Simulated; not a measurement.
# WO3: single point with PBE

Crystal: WO3.

```
W O
1.0
     7.29800    0.03649    0.00000
    -3.61740    6.30201    0.00000
     0.00000    0.00000    3.89900
W O
3 9
Cartesian
  -1.8087 3.1510 0.0000
  1.8403 3.1692 0.0000
  3.6490 0.0182 0.0000
  2.3275 1.3515 0.0000
  -1.3033 4.9737 0.0000
  3.6672 3.6587 0.0000
  1.3531 4.9870 0.0000
  4.9839 1.3648 0.0000
  0.0134 2.6798 0.0000
  -1.8087 3.1510 1.9495
  1.8403 3.1692 1.9495
  3.6490 0.0182 1.9495
```

The cell isn't the ideal one: strained by +1 %.

```yaml
Program: an electronic-structure code
Task: single point
Functional: PBE
Potentials_or_basis: built-in PAW
Cutoff: "420 eV (not typed: the program's choice for these potentials)"
k_mesh: 3 × 3 × 5
Occupations: fermi-dirac, width 0.05 eV
Spin: no spin polarisation
```

The pressure is 3.3 GPa and the largest force is 0.254 eV/Å. The band gap on the k mesh is 0.69 eV, indirect (least direct gap 1.48 eV).

Forces in eV/Å, atoms in the order of the input:
```
W    0.000  0.000  0.000
W    0.000  0.000  0.000
W    0.000  0.000  0.000
O   -0.169  0.048  0.000
O    0.024  0.120  0.000
O   -0.242  0.078  0.000
O    0.169 -0.048  0.000
O   -0.024 -0.120  0.000
O    0.242 -0.078  0.000
O    0.000  0.000  0.000
O    0.000  0.000  0.000
O    0.000  0.000  0.000
```

Stress tensor (GPa, compression positive):
```
 9.36 -1.83  0.00
-1.83  9.36  0.00
 0.00  0.00 -8.85
```

Levels at points of the mesh, in eV from the valence-band top:
| k point | band 45 | band 46 | band 47 | band 48 | band 49 | band 50 | band 51 | band 52 |
| --- | --- | --- | --- | --- | --- | --- | --- | --- |
| (0.00, 0.00, 0.00) | -0.99 | -0.85 | -0.81 | -0.79 | 0.69 | 0.80 | 0.81 | 2.48 |

It took 2.1 s on 4 threads of Intel(R) Xeon(R) 6975P-C (Granite Rapids) (shared host), peak memory 0.62 GiB.

Caveat: odd divisions of the mesh miss points on the zone boundary, where band edges often lie, so the gap on the mesh can be too wide; the pressure holds a Pulay correction of +0.6 GPa for the finite cutoff; spin-orbit coupling is left out, which moves the levels of the heavy elements. A k mesh can miss the band edges.
